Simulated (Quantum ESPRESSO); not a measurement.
Crystal: ScC.

```
Sc C
1.0
     0.00000    2.34287    2.34287
     2.34287    0.00000    2.34287
     2.34287    2.34287    0.00000
Sc C
1 1
Direct
  0.00000 0.00000 0.00000
  0.50000 0.50000 0.50000
```

The cell comes from a database or a generator and needn't be the stable form of this composition.

- Program: Quantum ESPRESSO 7.5
- Task: single point
- Functional: PBE
- Potentials or basis: SSSP 1.3 efficiency PBE
- Cutoff: 816 eV
- Density cutoff: 5987 eV
- k mesh: 10 × 10 × 10
- Occupations: fermi-dirac, width 0.05 eV
- Spin: no spin polarisation

On this cell: pressure -0.2 GPa; largest force zero by symmetry; band gap on the k mesh none (metal or under the smearing width).

The same run follows on a disturbed copy (atoms moved at random, drawn with an rms of 0.05 Å):

```
CELL_PARAMETERS angstrom
0.00000 2.34287 2.34287
2.34287 0.00000 2.34287
2.34287 2.34287 0.00000
ATOMIC_POSITIONS crystal
Sc 0.00623 0.99861 0.00765
C 0.49229 0.51398 0.50625
```

Question: What does the disturbed cell give?

Answer: The energy (extrapolated to zero smearing) moves by +2.8 meV/atom; pressure -0.1 GPa; largest force 0.255 eV/Å; band gap on the k mesh none (metal or under the smearing width).

Forces on the atoms (eV/Å):
```
Sc   0.171 -0.189  0.017
C   -0.171  0.189 -0.017
```

Stress tensor (GPa, compression positive):
```
-0.03  0.05  0.00
 0.05  0.02  0.01
 0.00  0.01 -0.26
```

Cost: of two timed runs behind this (PBE single point; inputs of 2 atoms), the shorter needed 9.6 s of wall time and the longer 87 s, on one thread of Intel Xeon Platinum 8488C (Sapphire Rapids). Launch command: `OMP_NUM_THREADS=1 pw.x -in pw.in > pw.out`. The hosts were shared, so the times are rough.
